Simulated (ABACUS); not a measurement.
The system is Mg3Sb2.

```xyz
5
Lattice="4.5820 0.0000 0.0000 -2.2910 3.9681 0.0000 0.0000 0.0000 7.2440" Properties=species:S:1:pos:R:3 pbc="T T T"
Sb    2.2910    1.3227    5.5417
Sb    0.0000    2.6454    1.7023
Mg    0.0000    0.0000    0.0000
Mg    2.2910    1.3227    2.6803
Mg    0.0000    2.6454    4.5637
```

| Quantity | Value |
| --- | --- |
| Program | ABACUS 3.10.1 |
| Task | single point |
| Functional | PBEsol |
| Potentials or basis | PseudoDojo NC SR 0.4.1 PBEsol standard |
| Cutoff | 1143 eV |
| Density cutoff | 4572 eV |
| Basis | plane waves |
| k mesh | 7 × 7 × 4 |
| Occupations | fermi-dirac, width 0.05 eV |
| Spin | no spin polarisation |

On this cell: pressure -0.5 GPa; largest force 0.451 eV/Å; band gap on the k mesh 0.35 eV, indirect (least direct gap 1.09 eV).

The same run follows on a disturbed copy (atoms moved at random, drawn with an rms of 0.05 Å):

```
Sb Mg
1.0
     4.58200    0.00000    0.00000
    -2.29100    3.96813    0.00000
     0.00000    0.00000    7.24400
Sb Mg
2 3
Direct
  0.67979 0.34187 0.76064
  0.33517 0.66624 0.23808
  0.99633 0.01243 0.00115
  0.66180 0.32716 0.36887
  0.32705 0.67493 0.63198
```

**Question.** What does the disturbed cell give?

**Answer.** The energy moves by +9.1 meV/atom; pressure -0.2 GPa; largest force 0.740 eV/Å; band gap on the k mesh 0.38 eV, indirect (least direct gap 1.12 eV).

Forces in eV/Å, atoms in the order of the input:
```
Sb  -0.355 -0.057  0.647
Sb  -0.071 -0.050 -0.577
Mg   0.034 -0.032 -0.016
Mg   0.043  0.136 -0.173
Mg   0.348  0.003  0.120
```

Stress tensor (GPa, compression positive):
```
-0.52  0.43 -0.30
 0.43 -0.30 -0.04
-0.30 -0.04  0.26
```

Caveats: spin-orbit coupling is left out, which moves the levels of the heavy elements; an odd mesh through Γ misses points on the zone boundary, where band edges often lie.

Timing: of two timed runs behind this (PBEsol single point; inputs of 5 atoms), the shorter took 77 s of wall time and the longer 4.3 min, on 4 MPI ranks of Intel Xeon Platinum 8375C (Ice Lake). Launch command: `OMP_NUM_THREADS=1 mpirun -np 4 abacus > log`. The hosts were shared, so the times are rough.
